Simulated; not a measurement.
# CdIn2O4: a single-point run

The task is a single point on CdIn2O4 that gives the gradients at the nuclei.

Method: DFT, PBE, plane-wave PAW, default files, scalar-relativistic.

### Step 1. The starting structure

The structure is cubic, space group Fd-3m (No. 227). Conventional cell: a = 9.222 Å, b = 9.222 Å, c = 9.222 Å, α = 90.00°, β = 90.00°, γ = 90.00°. Cd (site symmetry -43m) is surrounded by 4 O at 2.21 Å. Around In (site symmetry -3m) lie 6 O at 2.19 Å. Around O (site symmetry 3m) lie 3 In at 2.19 Å and 1 Cd at 2.21 Å.

Structure file:

```
Cd In O
1.0
     0.00000    4.61102    4.61102
     4.61102    0.00000    4.61102
     4.61102    4.61102    0.00000
Cd In O
2 4 8
Direct
  0.75000 0.75000 0.75000
  0.50000 0.50000 0.50000
  0.62500 0.12500 0.12500
  0.12500 0.12500 0.12500
  0.12500 0.62500 0.12500
  0.12500 0.12500 0.62500
  0.36175 0.36175 0.36175
  0.33524 0.88825 0.88825
  0.88825 0.88825 0.33524
  0.88825 0.33524 0.88825
  0.36175 0.36175 0.91476
  0.36175 0.91476 0.36175
  0.88825 0.88825 0.88825
  0.91476 0.36175 0.36175
```

### Step 2. The run

File input.yaml:

```yaml
crystal:
  lattice:
    - [0.0, 4.6110186847, 4.6110186847]
    - [4.6110186847, 0.0, 4.6110186847]
    - [4.6110186847, 4.6110186847, 0.0]
  atoms:
    - { symbol: Cd, position: [0.75, 0.75, 0.75] }
    - { symbol: Cd, position: [0.5, 0.5, 0.5] }
    - { symbol: In, position: [0.625, 0.125, 0.125] }
    - { symbol: In, position: [0.125, 0.125, 0.125] }
    - { symbol: In, position: [0.125, 0.625, 0.125] }
    - { symbol: In, position: [0.125, 0.125, 0.625] }
    - { symbol: O, position: [0.36174591, 0.36174591, 0.36174591] }
    - { symbol: O, position: [0.33523773, 0.88825409, 0.88825409] }
    - { symbol: O, position: [0.88825409, 0.88825409, 0.33523773] }
    - { symbol: O, position: [0.88825409, 0.33523773, 0.88825409] }
    - { symbol: O, position: [0.36174591, 0.36174591, 0.91476227] }
    - { symbol: O, position: [0.36174591, 0.91476227, 0.36174591] }
    - { symbol: O, position: [0.88825409, 0.88825409, 0.88825409] }
    - { symbol: O, position: [0.91476227, 0.36174591, 0.36174591] }
kpoints:
  mp_grid: { grid: [1, 1, 1] }
scf:
  occupations: { method: fermi_dirac, width: 0.02 }
  max_iter: 60
hamiltonian:
  xc: pbe
  pseudopotentials: { kind: paw }
output:
  forces: true
  stress: true
  populations: true
  efg:
    quadrupole_moments_barn: { In: 0.772, O: -0.02558 }
    contact_densities: true
```

Launch:

```bash
$ dft run input.yaml --threads 1 --pin off --max-ram 2560MiB --backend cpu --events-out ev --progress --plain --runs-dir out
```

Q: Will this input give a usable result? If not, why, and what should change?

The program finished normally, with warnings (gradients without spin orbit). Convergence says nothing about whether the input makes sense.

Look at the input: kpoints.mp_grid.grid is [1, 1, 1]. The zone is sampled at a single point, which suits only large cells or molecules.

Run again and compare: set kpoints.mp_grid.grid to [5, 5, 5].

Of two timed runs behind this (inputs of 14 atoms), the shorter needed 3.3 s of wall time and the longer 9 s, on one thread of Intel Xeon 6975P-C (Granite Rapids). The hosts were shared with other jobs. The program was a development build.
